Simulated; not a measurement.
**From the elastic tensor of HfRu at 8 GPa (stress–strain coefficients) to moduli and sound speeds**

Method: DFT PBEsol, scalar-relativistic, plane waves, PAW. Settings: 420 eV plane-wave cutoff, Γ-centred 14×14×14 mesh, Fermi-Dirac smearing of 0.15 eV. No spin polarisation.

Symmetry: Pm-3m, No. 221, cubic system. Conventional cell: a = 3.172 Å, b = 3.172 Å, c = 3.172 Å, α = 90.00°, β = 90.00°, γ = 90.00°. Around Hf (site symmetry m-3m) lie 8 Ru at 2.75 Å. Ru (site symmetry m-3m) has 8 Hf at 2.75 Å as nearest neighbours.

In a metal, frequencies and elastic constants depend on the k mesh and the smearing, soft modes and shear constants most. Spin–orbit coupling is left out, which can shift energies with elements as heavy as these. Other phases may be more stable at this pressure.

Relaxed-ion constants (GPa, on the Cartesian axes of the calculation):
C11 = 431.6, C12 = 151.5, C13 = 151.5, C22 = 431.6, C23 = 151.5, C33 = 431.6, C44 = 95.7, C55 = 95.7, C66 = 95.7 GPa; the others vanish.

Density 14.549 g/cm³; 2 atoms in 31.91 Å³.

The values that follow are for a polycrystal of randomly turned grains, by Hill's mean where one number stands.

With S = C⁻¹: B_V = (C11+C22+C33+2(C12+C13+C23))/9, G_V = (C11+C22+C33−C12−C13−C23+3(C44+C55+C66))/15, 1/B_R = S11+S22+S33+2(S12+S13+S23), 15/G_R = 4(S11+S22+S33−S12−S13−S23)+3(S44+S55+S66); Hill is their mean. Then v_l = √((B+4G/3)/ρ), v_t = √(G/ρ), v_m = [(2/v_t³+1/v_l³)/3]^(−1/3) and Θ = (ħ/k_B)·v_m·(6π²n/V)^(1/3) for n atoms in the volume V; E = 9BG/(3B+G), ν = (3B−2G)/(2(3B+G)) and A^U = 5G_V/G_R + B_V/B_R − 6.

```json
{
 "Bulk modulus, Voigt / Reuss / Hill": "244.9 / 244.9 / 244.9 GPa",
 "Shear modulus, Voigt / Reuss / Hill": "113.4 / 109.6 / 111.5 GPa",
 "Young's modulus": "290 GPa",
 "Poisson ratio": "0.302",
 "Pugh ratio B/G": "2.20",
 "Universal anisotropy index": "0.18",
 "Longitudinal and transverse sound speeds": "5201 and 2769 m/s",
 "Debye temperature from the mean sound speed": "366 K"
}
```

Cost: 1 run of about 2.5 core-minutes, on Arm Neoverse V2 (shared hosts).